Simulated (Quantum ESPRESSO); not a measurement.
# Te2Pt (Moncheite) (P-3m1) in Quantum ESPRESSO: reference runs

Aim: a first look at Te2Pt (Moncheite) with PBEsol, on the cell as given, and energy against volume gives the equilibrium volume and stiffness.

Program: Quantum ESPRESSO 7.5. These are calculated values, not measurements. Logs are shortened: lines on timing, memory, paths and dates and some standing lists are left out, and cuts for length are marked.

### Step 1. Starting point

The structure is trigonal, space group P-3m1 (No. 164). The conventional cell has a = 4.010 Å, b = 4.010 Å, c = 5.201 Å, α = 90.00°, β = 90.00°, γ = 120.00°. Pt (site symmetry -3m) has 6 Te at 2.66 Å as nearest neighbours. Te (site symmetry 3m) is surrounded by 3 Pt at 2.66 Å.

### Step 2. Single point, PBEsol

Contents of pw.in:

```
&CONTROL
  calculation = 'scf'
  prefix = 'pwscf'
  outdir = './tmp'
  pseudo_dir = './pseudo'
  tprnfor = .true.
  tstress = .true.
  disk_io = 'low'
/
&SYSTEM
  ibrav = 0
  celldm(1) = 8
  nat = 3
  ntyp = 2
  ecutwfc = 45
  ecutrho = 360
  nbnd = 21
  occupations = 'smearing'
  smearing = 'fd'
  degauss = 0.00367493
/
&ELECTRONS
  conv_thr = 6d-10
  electron_maxstep = 120
  mixing_beta = 0.5
/
ATOMIC_SPECIES
Pt   195.0840 pt_pbesol_v1.4.uspp.F.UPF
Te   127.6000 te_pbesol_v1.uspp.F.UPF
CELL_PARAMETERS alat
  0.9472252199687   0.0000000000000   0.0000000000000
 -0.4736126099843   0.8203211036039   0.0000000000000
  0.0000000000000   0.0000000000000   1.2285581967723
ATOMIC_POSITIONS crystal
Pt     0.0000000000    0.0000000000    0.0000000000
Te     0.6666666667    0.3333333333    0.7500000000
Te     0.3333333333    0.6666666667    0.2500000000
K_POINTS automatic
8 8 5 0 0 0
```

Contents of pp_density.in:

```
&INPUTPP
  prefix = 'pwscf'
  outdir = './tmp'
  filplot = 'density.dat'
  plot_num = 0
/
&PLOT
  nfile = 1
  filepp(1) = 'density.dat'
  iflag = 3
  output_format = 6
  fileout = 'density.cube'
/
```

Contents of pp_potential.in:

```
&INPUTPP
  prefix = 'pwscf'
  outdir = './tmp'
  filplot = 'potential.dat'
  plot_num = 11
/
&PLOT
  nfile = 1
  filepp(1) = 'potential.dat'
  iflag = 3
  output_format = 6
  fileout = 'potential.cube'
/
```

Potentials or basis: GBRV 1.5 PBEsol.

On the command line:

```sh
$ OMP_NUM_THREADS=1 mpirun -n 2 pw.x -nk 2 -in pw.in > pw.out
$ OMP_NUM_THREADS=1 mpirun -n 1 pp.x -in pp_density.in > pp_density.out
$ OMP_NUM_THREADS=1 mpirun -n 1 pp.x -in pp_potential.in > pp_potential.out
```

pw.out:

```text
This program is part of the open-source Quantum ESPRESSO suite
     for quantum simulation of materials; please cite
         "P. Giannozzi et al., J. Phys.:Condens. Matter 21 395502 (2009);
         "P. Giannozzi et al., J. Phys.:Condens. Matter 29 465901 (2017);
         "P. Giannozzi et al., J. Chem. Phys. 152 154105 (2020);
     in publications or presentations arising from this work. More details at

     Message from routine setup:
     using ibrav=0 with symmetry is DISCOURAGED, use correct ibrav instead

     K-points division:     npool     =       2
     Subspace diagonalization in iterative solution of the eigenvalue problem:
     a serial algorithm will be used

     G-vector sticks info
     --------------------
     sticks:   dense  smooth     PW     G-vecs:    dense   smooth      PW
     Sum        1417     721    211                56555    19841    3221

     Using Slab Decomposition

     bravais-lattice index     =            0
     lattice parameter (alat)  =       8.0000  a.u.
     unit-cell volume          =     488.7681 (a.u.)^3
     number of atoms/cell      =            3
     number of atomic types    =            2
     number of electrons       =        28.00
     number of Kohn-Sham states=           21
     kinetic-energy cutoff     =      45.0000  Ry
     charge density cutoff     =     360.0000  Ry
     scf convergence threshold =      6.0E-10
     mixing beta               =       0.5000
     number of iterations used =            8  plain     mixing
     Exchange-correlation= SLA  PW   PSX  PSC
                           (   1   4  10   8   0   0   0)

     celldm(1)=   8.000000  celldm(2)=   0.000000  celldm(3)=   0.000000
     celldm(4)=   0.000000  celldm(5)=   0.000000  celldm(6)=   0.000000

     crystal axes: (cart. coord. in units of alat)
               a(1) = (   0.947225   0.000000   0.000000 )
               a(2) = (  -0.473613   0.820321   0.000000 )
               a(3) = (   0.000000   0.000000   1.228558 )

     reciprocal axes: (cart. coord. in units 2 pi/alat)
               b(1) = (  1.055715  0.609517 -0.000000 )
               b(2) = (  0.000000  1.219035  0.000000 )
               b(3) = (  0.000000 -0.000000  0.813962 )

     PseudoPot. # 1 for Pt read from file:
     pt_pbesol_v1.4.uspp.F.UPF
     Pseudo is Ultrasoft + core correction, Zval = 16.0
     Generated by new atomic code, or converted to UPF format
     Using radial grid of  985 points,  6 beta functions with:
                l(1) =   0
                l(2) =   0
                l(3) =   1
                l(4) =   1
                l(5) =   2
                l(6) =   2
     Q(r) pseudized with  8 coefficients,  rinner =    1.300   1.300   1.300
                                                       1.300   1.300

     PseudoPot. # 2 for Te read from file:
     te_pbesol_v1.uspp.F.UPF
     Pseudo is Ultrasoft + core correction, Zval =  6.0
     Generated by new atomic code, or converted to UPF format
     Using radial grid of  891 points,  5 beta functions with:
                l(1) =   0
                l(2) =   0
                l(3) =   1
                l(4) =   1
                l(5) =   2
     Q(r) pseudized with  6 coefficients,  rinner =    1.800   1.800   1.800
                                                       1.800   1.800

     atomic species   valence    mass     pseudopotential
     Pt               16.00   195.08400     Pt( 1.00)
     Te                6.00   127.60000     Te( 1.00)

     12 Sym. Ops., with inversion, found

   Cartesian axes

     site n.     atom                  positions (alat units)
         1        Pt     tau(   1) = (   0.0000000   0.0000000   0.0000000  )
         2        Te     tau(   2) = (   0.4736126   0.2734404   0.9214186  )
         3        Te     tau(   3) = (  -0.0000000   0.5468807   0.3071395  )

     number of k points=    40  Fermi-Dirac smearing, width (Ry)=  0.0037
                       cart. coord. in units 2pi/alat
        k(    1) = (   0.0000000   0.0000000   0.0000000), wk =   0.0062500
        k(    2) = (   0.0000000   0.0000000   0.1627925), wk =   0.0125000
        k(    3) = (   0.0000000   0.0000000   0.3255849), wk =   0.0125000
        k(    4) = (   0.0000000   0.1523794   0.0000000), wk =   0.0375000
        k(    5) = (   0.0000000   0.1523794   0.1627925), wk =   0.0375000
        k(    6) = (   0.0000000   0.1523794   0.3255849), wk =   0.0375000
[... 32 lines left out ...]
        k(   39) = (  -0.1319644   0.5333277  -0.1627925), wk =   0.0750000
        k(   40) = (  -0.1319644   0.5333277  -0.3255849), wk =   0.0750000

     Dense  grid:    56555 G-vectors     FFT dimensions: (  45,  45,  60)

     Smooth grid:    19841 G-vectors     FFT dimensions: (  36,  36,  45)

     Initial potential from superposition of free atoms

     starting charge      27.4996, renormalised to      28.0000

     negative rho (up, down):  1.885E-01 0.000E+00
     Starting wfcs are   20 randomized atomic wfcs +    1 random wfcs

     Self-consistent Calculation

     iteration #  1     ecut=    45.00 Ry     beta= 0.50
     Davidson diagonalization with overlap
     ethr =  1.00E-02,  avg # of iterations =  5.2

     negative rho (up, down):  1.747E-01 0.000E+00

     total energy              =    -262.55309560 Ry
     estimated scf accuracy    <       1.91792053 Ry

     iteration #  2     ecut=    45.00 Ry     beta= 0.50
     Davidson diagonalization with overlap
     ethr =  6.85E-03,  avg # of iterations =  2.0

     negative rho (up, down):  1.790E-01 0.000E+00

     total energy              =    -263.19587883 Ry
     estimated scf accuracy    <       2.56769469 Ry
[... 73 lines left out ...]
     iteration # 11     ecut=    45.00 Ry     beta= 0.50
     Davidson diagonalization with overlap
     ethr =  4.91E-11,  avg # of iterations =  1.0

     negative rho (up, down):  1.775E-01 0.000E+00

     total energy              =    -263.49849884 Ry
     estimated scf accuracy    <          1.1E-09 Ry

     iteration # 12     ecut=    45.00 Ry     beta= 0.50
     Davidson diagonalization with overlap
     ethr =  4.00E-12,  avg # of iterations =  2.4

     negative rho (up, down):  1.775E-01 0.000E+00

     End of self-consistent calculation

          k = 0.0000 0.0000 0.0000 (  2463 PWs)   bands (ev):

   -42.4251 -42.4251 -42.3062  -3.1293   0.4307   4.3088   5.1120   5.1120
     7.2298   7.2298   8.5234  10.6250  10.6250  12.3850  12.3850  12.5622
    13.8259  15.5729  17.0632  17.0632  21.3169

          k = 0.0000 0.0000 0.1628 (  2475 PWs)   bands (ev):

   -42.4251 -42.4251 -42.3062  -2.9589  -0.1344   5.0342   5.1350   5.1350
     7.2148   7.2148   8.5724  10.4025  10.4025  11.6771  12.7642  12.7642
    14.1017  16.2295  16.7967  16.7967  20.0342

          k = 0.0000 0.0000 0.3256 (  2469 PWs)   bands (ev):

   -42.4251 -42.4251 -42.3062  -2.5438  -1.0188   5.1729   5.1729   6.2127
     7.1930   7.1930   8.7709  10.1169  10.1169  10.2157  13.4151  13.4151
    14.9683  16.2513  16.2513  16.9436  18.8516
[... 43 lines left out ...]
          k = 0.0000 0.4571 0.1628 (  2505 PWs)   bands (ev):

   -42.4295 -42.4261 -42.3055  -1.6585  -0.3396   4.2458   5.4267   5.6220
     6.8966   7.2306   7.5916   8.5391   8.6588  10.1878  11.3436  12.7322
    14.5316  15.5176  18.3645  19.3895  19.8730

          k = 0.0000 0.4571 0.3256 (  2489 PWs)   bands (ev):

   -42.4295 -42.4261 -42.3055  -1.3874  -0.6210   4.0952   5.1427   5.5652
     7.0478   7.2270   7.6902   8.2421   9.0621  10.8668  11.8735  11.9048
    14.4170  15.6283  18.9045  19.8932  19.9328

          k = 0.0000-0.6095 0.0000 (  2486 PWs)   bands (ev):

   -42.4302 -42.4263 -42.3053  -1.0981  -0.8007   4.2348   5.8361   6.1867
     7.2954   7.5633   7.5976   7.6487   7.7256   8.3215  11.4511  13.8602
    14.8575  16.4354  16.9591  17.0601  21.7253

          k = 0.0000-0.6095 0.1628 (  2498 PWs)   bands (ev):

   -42.4302 -42.4263 -42.3053  -1.0755  -0.7436   4.0532   5.7417   5.8356
     6.9231   7.5440   7.6117   7.7601   7.9331   9.1127  12.2403  13.0220
    14.5593  15.3537  18.1530  18.9641  20.8917

          k = 0.0000-0.6095 0.3256 (  2502 PWs)   bands (ev):

   -42.4302 -42.4263 -42.3054  -1.0349  -0.6487   3.7615   5.4118   5.6168
     6.5834   7.5413   7.6236   7.8820   8.4103  10.2002  12.0052  12.7581
    14.8787  15.4427  18.1554  19.7460  20.1995

          k = 0.1320 0.2286 0.0000 (  2484 PWs)   bands (ev):

   -42.4270 -42.4256 -42.3058  -2.6108   0.1361   4.8497   5.4032   5.4777
     6.7382   6.9241   7.8289   9.0959   9.1989  11.4067  12.2150  12.9398
    15.4526  15.8909  17.9013  18.4856  18.5925

          k = 0.1320 0.2286 0.1628 (  2485 PWs)   bands (ev):

   -42.4270 -42.4256 -42.3059  -2.4501  -0.2172   4.7437   5.3859   5.9543
     6.6273   6.9547   7.8910   9.2658   9.4984  10.6544  12.2823  13.0518
    15.1533  16.3096  17.3531  18.0034  19.0959

          k = 0.1320 0.2286 0.3256 (  2485 PWs)   bands (ev):
[... 101 lines left out ...]
          k = 0.0000 0.4571-0.1628 (  2505 PWs)   bands (ev):

   -42.4295 -42.4261 -42.3055  -1.5391  -0.5828   4.7348   5.7542   5.7862
     6.5520   7.0415   7.6882   8.2148   8.5395   8.6338  13.1763  13.2144
    14.6554  15.7507  18.0650  18.6261  19.5613

          k = 0.0000 0.4571-0.3256 (  2489 PWs)   bands (ev):

   -42.4295 -42.4261 -42.3055  -1.1944  -0.8916   4.3798   5.2618   5.6345
     6.8547   7.1340   7.7813   8.0014   8.9309   9.9011  12.1604  12.8478
    15.1088  15.8963  17.7961  19.5584  19.9285

          k =-0.1320 0.3809-0.1628 (  2496 PWs)   bands (ev):

   -42.4287 -42.4262 -42.3056  -1.8331  -0.4082   5.0368   5.4628   5.7513
     6.4527   6.8308   7.6427   8.2801   8.9523   9.5866  12.2530  13.3123
    15.5052  16.4931  17.0477  18.5685  18.9247

          k =-0.1320 0.3809-0.3256 (  2491 PWs)   bands (ev):

   -42.4287 -42.4262 -42.3056  -1.4654  -0.8374   4.6969   5.1343   5.8824
     6.6451   6.9888   7.7282   8.5030   9.1939   9.8341  11.6749  13.3540
    15.7670  16.2624  17.8969  18.3598  19.4236

          k =-0.1320 0.5333-0.1628 (  2498 PWs)   bands (ev):

   -42.4298 -42.4267 -42.3053  -1.1195  -0.7104   4.3881   5.5407   6.1235
     6.2701   7.0779   7.5877   7.7649   8.4378   9.3360  12.0177  12.8601
    15.1333  16.2418  17.4010  19.5106  20.0585

          k =-0.1320 0.5333-0.3256 (  2489 PWs)   bands (ev):

   -42.4298 -42.4267 -42.3054  -0.8864  -0.8416   4.1202   5.1557   5.9497
     6.3947   7.1616   7.6053   7.7443   8.6473   9.5695  12.0773  13.5822
    15.4529  16.1309  17.9479  19.4104  19.6078

     the Fermi energy is    11.3156 ev

!    total energy              =    -263.49849884 Ry
     estimated scf accuracy    <          3.4E-11 Ry
     smearing contrib. (-TS)   =      -0.00102231 Ry
     internal energy E=F+TS    =    -263.49747653 Ry

     The total energy is F=E-TS. E is the sum of the following terms:
     one-electron contribution =     -96.49623331 Ry
     hartree contribution      =      63.31438036 Ry
     xc contribution           =     -85.55030733 Ry
     ewald contribution        =    -144.76531625 Ry

     convergence has been achieved in  12 iterations

     negative rho (up, down):  1.775E-01 0.000E+00

     Forces acting on atoms (cartesian axes, Ry/au):

     atom    1 type  1   force =     0.00000000    0.00000000    0.00000000
     atom    2 type  2   force =     0.00000000   -0.00000000   -0.03701527
     atom    3 type  2   force =    -0.00000000   -0.00000000    0.03701527

     Total force =     0.052347     Total SCF correction =     0.000005

     Computing stress (Cartesian axis) and pressure

     negative rho (up, down):  1.775E-01 0.000E+00
          total   stress  (Ry/bohr**3)                   (kbar)     P=       51.79
   0.00039281  -0.00000000   0.00000000           57.78       -0.00        0.00
  -0.00000000   0.00039281   0.00000000           -0.00       57.78        0.00
   0.00000000   0.00000000   0.00027064            0.00        0.00       39.81

=------------------------------------------------------------------------------=
   JOB DONE.
=------------------------------------------------------------------------------=
```

Run time: 25 s. Hardware: 2 MPI ranks of Intel Xeon 6975P-C (Granite Rapids), shared host; peak memory 0.34 GiB.

Results:

```yaml
Free_energy: -3585.0797 eV
Pressure: 5.2 GPa
Largest_force: 0.952 eV/Å
Band_gap_on_the_k_mesh: none (metal or under the smearing width)
```

Forces in eV/Å, atoms in the order of the input:
```
Pt   0.000  0.000  0.000
Te   0.000  0.000 -0.952
Te   0.000  0.000  0.952
```

The run has no spin-orbit coupling, so splittings on Pt, Te are missing.

### Step 3. Single point, PBEsol, 22.69 Å³/atom

Changes to pw.in since step 2:

```diff
@@ -5,5 +5,4 @@
   pseudo_dir = './pseudo'
-  tprnfor = .true.
   tstress = .true.
-  disk_io = 'low'
+  disk_io = 'nowf'
 /
@@ -11,3 +10,2 @@
   ibrav = 0
-  celldm(1) = 8
   nat = 3
@@ -29,6 +27,6 @@
 Te   127.6000 te_pbesol_v1.uspp.F.UPF
-CELL_PARAMETERS alat
-  0.9472252199687   0.0000000000000   0.0000000000000
- -0.4736126099843   0.8203211036039   0.0000000000000
-  0.0000000000000   0.0000000000000   1.2285581967723
+CELL_PARAMETERS angstrom
+   3.9281402959    0.0000000000    0.0000000000
+  -1.9640701480    3.4018692859    0.0000000000
+   0.0000000000    0.0000000000    5.0948273514
 ATOMIC_POSITIONS crystal
```

Potentials or basis: GBRV 1.5 PBEsol.

On the command line:

```sh
$ OMP_NUM_THREADS=1 mpirun -n 2 pw.x -nk 2 -in pw.in > pw.out
```

Wall time 17 s (2 MPI ranks of Intel Xeon 6975P-C (Granite Rapids), shared host); peak memory 0.32 GiB.

It converged, with:

* Free energy: -3584.8145 eV
* Pressure: 14.7 GPa
* Band gap on the k mesh: none (metal or under the smearing width)

[end of part 1 of 2]
